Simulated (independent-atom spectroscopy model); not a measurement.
## CeZn₅: electron backscattering and penetration

Material: CeZn₅, density 7.096 g/cm³ (from a cell in the Crystallography Open Database). Simulated by single-scattering Monte Carlo in a thick homogeneous target (6000 tracks per energy, so values carry statistical noise): Dirac partial-wave elastic cross sections of free atoms and continuous slowing down by the Joy-Luo formula, without straggling or secondary electrons. Tracks are followed down to 3 % of the beam energy or 100 eV, whichever is larger.

Beam tilt 0° from the normal.

| beam (keV) | backscatter coefficient | mean exit energy / beam energy | depth holding 99 % of tracks (nm) | median deposition depth (nm) | radius holding 90 % of exits (nm) |
| --- | --- | --- | --- | --- | --- |
| 2 | 0.34 | 0.70 | 39 | 11 | 18 |
| 30 | 0.35 | 0.71 | 2500 | 780 | 1400 |
| 50 | 0.35 | 0.72 | 6000 | 1800 | 3300 |

Run: 2.5 s of CPU time on 1 thread of Intel(R) Xeon(R) Processor @ 2.60GHz (shared host), peak memory 0.87 GiB.
